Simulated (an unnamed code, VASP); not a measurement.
**One calculation of GaAs, two programs**

File INCAR:

```
PREC = Accurate
ENCUT = 520
EDIFF = 1E-6
ISMEAR = 0
SIGMA = 0.1
LREAL = False
LASPH = True
NELM = 60
ALGO = Normal
ISIF = 2
LWAVE = False
LCHARG = True
GGA = PE
LELF = True
LVHAR = True
NBANDS = 26
```

KPOINTS

```
Automatic mesh
0
Gamma
  6 6 4
```

The input POSCAR:

```
GaAs
1.0
    3.9935904432      0.0000000000      0.0000000000
   -1.9967952216      3.4585507761      0.0000000000
    0.0000000000      0.0000000000      6.5861091900
Ga As
2 2
Direct
    0.3333333300      0.6666666700      0.9999841000
    0.6666666700      0.3333333300      0.4999841000
    0.3333333300      0.6666666700      0.3740159000
    0.6666666700      0.3333333300      0.8740159000
```

Input for the unnamed code:

```yaml
crystal:
  lattice:
    - [3.9935904432, 0.0, 0.0]
    - [-1.9967952216, 3.4585507761, 0.0]
    - [0.0, 0.0, 6.58610919]
  atoms:
    - { symbol: Ga, position: [0.33333333, 0.66666667, 0.9999841] }
    - { symbol: Ga, position: [0.66666667, 0.33333333, 0.4999841] }
    - { symbol: As, position: [0.33333333, 0.66666667, 0.3740159] }
    - { symbol: As, position: [0.66666667, 0.33333333, 0.8740159] }
basis:
  ecutwfc: 420
kpoints:
  mp_grid: { grid: [6, 6, 4] }
hamiltonian:
  xc: pbe
scf:
  occupations: { method: gaussian, width: 0.1 }
output:
  forces: true
  stress: true
  eigenvalues: true
```

Measurements of this composition are mostly on another form, of space group No. 216.

Alike in both runs: task single point; functional PBE; k mesh 6 × 6 × 4; occupations gaussian, width 0.1 eV; no spin polarisation.

|  | VASP | unnamed code |
| --- | --- | --- |
| version | VASP 6.6.1 | unnamed code |
| potentials or method | VASP PAW PBE potentials, release 64 (Ga_d, As) | scalar-relativistic, plane waves, PAW |
| plane-wave cutoff (eV) | 520 | 420 |
| valence electrons in the cell | 36 | 56 |

```tsv
	VASP	unnamed code	unnamed code less VASP
gap on the k mesh at the Fermi level (eV)	0.47	0.47	-0.004
least direct gap on the mesh (eV)	0.47	0.47	-0.004
pressure (GPa)	2.9	2.7	-0.18
largest component of the traceless stress (GPa)	0.17	0.17	+0.005
rms of the force components (eV/Å)	0.009	0.008	-0.0005
```

Atom by atom the forces differ by 0.001 eV/Å (rms over components). The two sets of potentials don't hold the same shells in valence.

A k mesh can miss the band edges. As with any semilocal functional, this PBE gap is likely too small.

Run times:

- unnamed code: 6.2 s of wall time on 1 thread of an Intel Xeon Platinum 8488C (Sapphire Rapids), started by `dft run input.yaml --threads 1 --pin off --max-ram 2560MiB --backend cpu --events-out ev --progress --plain --runs-dir out`.

Each run was timed once on a shared host, so it is rough. A run may also have computed things that aren't shown. The unnamed code was a development build. These times show the scale of the cost.
